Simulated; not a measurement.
## Does relaxation matter for the field gradients of AlTeCl7?

Start: a structure deposited in the COD, atoms as given.

Space group P2_1/c (No. 14); a = 6.6000, b = 12.6750, c = 13.5780 Å, β = 105.72°.

```csv
site,Wyckoff,site symmetry,x,y,z
Al,4e,1,0.6238,0.4587,0.2198
Te,4e,1,0.0842,0.2504,0.1071
Cl9,4e,1,0.3826,0.1271,0.2891
Cl13,4e,1,0.9434,0.4113,0.2380
Cl17,4e,1,0.2047,0.1328,0.0097
Cl21,4e,1,0.5153,0.4045,0.3415
Cl25,4e,1,0.8859,0.3420,0.9710
Cl29,4e,1,0.8140,0.1472,0.1260
Cl33,4e,1,0.4294,0.3967,0.0787
```

One atom of each set is listed.

The numbers come from a DFT calculation (PBE, plane waves and PAW, scalar-relativistic, 420 eV cutoff, Γ-centred 5×3×3 k-points, Fermi–Dirac smearing 0.02 eV).

The largest force at the start is 1.4 eV/Å. Relaxing the ions at fixed cell moves them by 0.280 Å at most (atom 22, Cl) and 0.172 Å rms.

```
site  moved (Å)   first shell before    first shell after  V_zz before (10²¹ V/m²)  η before
  Al      0.159  4 Cl at 2.09–2.15 Å  4 Cl at 2.11–2.18 Å                    -1.13      0.21
  Te      0.113  3 Cl at 2.27–2.28 Å       3 Cl at 2.34 Å                    -30.8      0.02
 Cl9      0.040       1 Al at 2.14 Å       1 Al at 2.18 Å                    11.27      0.56
Cl13      0.278       1 Al at 2.14 Å       1 Al at 2.18 Å                    11.98      0.51
Cl17      0.095       1 Te at 2.27 Å       1 Te at 2.34 Å                     28.2      0.04
Cl21      0.280       1 Al at 2.09 Å       1 Al at 2.11 Å                    12.06      0.05
Cl25      0.185       1 Te at 2.27 Å       1 Te at 2.34 Å                     29.1      0.02
Cl29      0.088       1 Te at 2.28 Å       1 Te at 2.34 Å                     28.1      0.03
Cl33      0.136       1 Al at 2.15 Å       1 Al at 2.18 Å                    11.02      0.57
```

Question: How do the gradients change?

Answer: 

```tsv
site	V_zz after	η after	change of V_zz
Al	-1.34	0.21	-0.21
Te	-25.9	0.03	+4.92
Cl9	12.10	0.60	+0.83
Cl13	12.76	0.59	+0.78
Cl17	29.0	0.04	+0.79
Cl21	13.37	0.05	+1.31
Cl25	30.2	0.02	+1.05
Cl29	28.9	0.02	+0.85
Cl33	11.78	0.63	+0.76
```

The largest change of V_zz is on Te, from -30.8 to -25.9. In per cent, |V_zz| changes by +18 on Al, -16 on Te, +3 to +11 on Cl (all sites that start above 0.5).

Without spin–orbit coupling the gradients at and beside Te can be off by some per cent, at some sites by more.

Of two timed runs behind this (inputs of 36 atoms), the shorter took 1.9 min of wall time and the longer 12 min, on 4 threads of Arm Neoverse V1. Launch command: `dft run input.yaml --threads 4 --pin off --max-ram 8192MiB --backend cpu --events-out ev --progress --plain --runs-dir out`. The hosts were shared with other jobs. The program was a development build.
